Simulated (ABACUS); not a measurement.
Here is an ABACUS 3.10.1 calculation.

INPUT

```
INPUT_PARAMETERS
suffix              CaC2
calculation         scf
basis_type          pw
pseudo_dir          ./
symmetry            1
dft_functional      pbe
ecutwfc             82
pseudo_rcut         10
nspin               1
nbands              13
ks_solver           dav
smearing_method     fd
smearing_sigma      0.00367493
scf_thr             1e-08
scf_nmax            100
mixing_type         broyden
mixing_beta         0.7
cal_force           1
cal_stress          1
kpar                4
```

Contents of STRU:

```
ATOMIC_SPECIES
Ca 40.0780 Ca.upf
C 12.0110 C.upf

LATTICE_CONSTANT
1.8897261246

LATTICE_VECTORS
-1.9342985994 1.9342985994 3.2021112425
1.9342985994 -1.9342985994 3.2021112425
1.9342985994 1.9342985994 -3.2021112425

ATOMIC_POSITIONS
Direct

Ca
0.0
1
0.0083370000 0.0167710000 0.0104380000 1 1 1

C
0.0
2
0.4070900000 0.4071860000 -0.0024080000 1 1 1
0.6045470000 0.6058120000 0.0013410000 1 1 1
```

Contents of KPT:

```
K_POINTS
0
Gamma
10 10 10 0 0 0
```

Potentials or basis: PseudoDojo NC SR 0.4.1 PBE standard, plane waves.

Launch:

```console
$ OMP_NUM_THREADS=1 mpirun -np 4 abacus > log
```

Question: What does it give for the pressure?

Answer: 0.6 GPa.

Question: Estimate the band gap on the k mesh.

Answer: 1.34 eV, indirect (least direct gap 2.37 eV).

Forces in eV/Å, atoms in the order of the input:
```
Ca  -0.099 -0.017 -0.027
C    0.066  0.017 -0.286
C    0.033  0.000  0.314
```

A k mesh can miss the band edges.

Run time: the PBE single point behind this (3 atoms in its input) needed 87 s on 4 MPI ranks of Intel Xeon 6975P-C (Granite Rapids). The host was shared, so the time is rough.
